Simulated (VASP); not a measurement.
Here is a VASP 6.6.1 calculation.

File INCAR:

```
SYSTEM = SnAu
ALGO = Normal ; EDIFF = 1E-6
EDIFFG = -0.01 ; ENCUT = 600
GGA = RP ; IBRION = 2
ISIF = 3 ; ISMEAR = 1
LASPH = .TRUE. ; LCHARG = .FALSE.
LREAL = .FALSE. ; LWAVE = .FALSE.
NELM = 80 ; NSW = 90
PREC = Accurate ; SIGMA = 0.1
```

File KPOINTS:

```
k-points
0
G
  12 12 7
  0 0 0
```

Contents of POSCAR:

```
SnAu
1.0
    4.3140000000      0.0000000000      0.0000000000
   -2.1570000000      3.7360335919      0.0000000000
    0.0000000000      0.0000000000      5.5120000000
Sn Au
2 2
Direct
    0.3333333333      0.6666666667      0.2500000000
    0.6666666667      0.3333333333      0.7500000000
    0.0000000000      0.0000000000      0.0000000000
    0.0000000000      0.0000000000      0.5000000000
```

Potentials or basis: VASP PAW PBE potentials, release 64 (Sn_d, Au).

Command:

```console
$ cat potpaw_PBE.64/Sn_d/POTCAR potpaw_PBE.64/Au/POTCAR > POTCAR
$ mpirun -np 1 vasp_std > vasp.out
```

**Question.** What does it give for the relaxed cell?

**Answer.** a = 4.456 Å, b = 4.456 Å, c = 5.731 Å, α = 90.00°, β = 90.00°, γ = 120.00°.

**Question.** Estimate the relaxed volume.

**Answer.** 24.64 Å³/atom.

**Question.** What does it give for the space group after relaxing (to 0.05 Å)?

**Answer.** P6_3/mmc (No. 194).

Step by step:
```tsv
step	energy change (eV)	largest force (eV/Å)	pressure (GPa)	volume (Å³)
1	0.0000	0.0000	8.98	88.84
2	-0.1505	0.0000	-3.81	105.81
3	-0.2455	0.0000	0.00	98.55
```

Caveat: the PAW data sets were made with another functional, which shifts forces and pressure a little; the volume moved by +11 % from the deposited cell, more than functionals usually miss. Zero-point motion and thermal expansion aren't in these numbers.

Cost: the RPBE cell relaxation behind this (4 atoms in its input) took 9.5 min (wall time) on one MPI rank of AMD EPYC 7R13 (Zen 3). The host was shared with other jobs, which can slow a run.
